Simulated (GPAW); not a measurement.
The system is Os.

```
Os
1.0
     2.73410    0.00000    0.00000
    -1.36705    2.36780    0.00000
     0.00000    0.00000    4.31970
Os
2
Cartesian
  1.3671 0.7893 3.2398
  0.0000 1.5785 1.0799
```

- Program: GPAW 26.7.0
- Task: relaxation of cell and atoms
- Functional: PBE
- Dispersion: D3M(BJ)
- Potentials or basis: GPAW PAW data sets (gpaw-data 1.2.1)
- Cutoff: 600 eV
- Basis: pw
- k mesh: 8 × 8 × 5
- Occupations: fermi-dirac, width 0.05 eV
- Spin: no spin polarisation

At the start: pressure -22.8 GPa; volume 13.98 Å³/atom.

Q: Where does the relaxation end?

A: Over 5 steps the energy falls by 53.6 meV/atom and the volume is 13.27 Å³/atom (-5.1 %); space group P6_3/mmc (No. 194, to 0.05 Å).

Step by step:
| step | energy change (eV) | largest force (eV/Å) | pressure (GPa) | volume (Å³) |
| --- | --- | --- | --- | --- |
| 1 | 0.0000 | 0.0000 | -22.77 | 27.96 |
| 2 | -0.1029 | 0.0000 | -4.79 | 26.80 |
| 3 | -0.1071 | 0.0000 | 0.37 | 26.51 |
| 4 | -0.1072 | 0.0000 | 0.05 | 26.53 |
| 5 | -0.1072 | 0.0000 | -0.03 | 26.53 |

Final structure:
```cif
data_structure
_symmetry_space_group_name_H-M 'P 1'
_symmetry_Int_Tables_number 1
_cell_length_a 2.6835
_cell_length_b 2.6835
_cell_length_c 4.2542
_cell_angle_alpha 90.000
_cell_angle_beta 90.000
_cell_angle_gamma 120.000
_cell_volume 26.53
loop_
_atom_site_label
_atom_site_type_symbol
_atom_site_fract_x
_atom_site_fract_y
_atom_site_fract_z
_atom_site_occupancy
Os1 Os 0.66667 0.33333 0.75000 1
Os2 Os 0.33333 0.66667 0.25000 1
```

Caveat: the real-space grid changes only in steps as the cell moves; pairwise dispersion overbinds metals, which lowers pressure and volume.

The GPAW run behind this (2 atoms in its input) took 25 s of wall time on one thread of AMD EPYC 9R45 (Zen 5). The host was shared, so the time is rough.
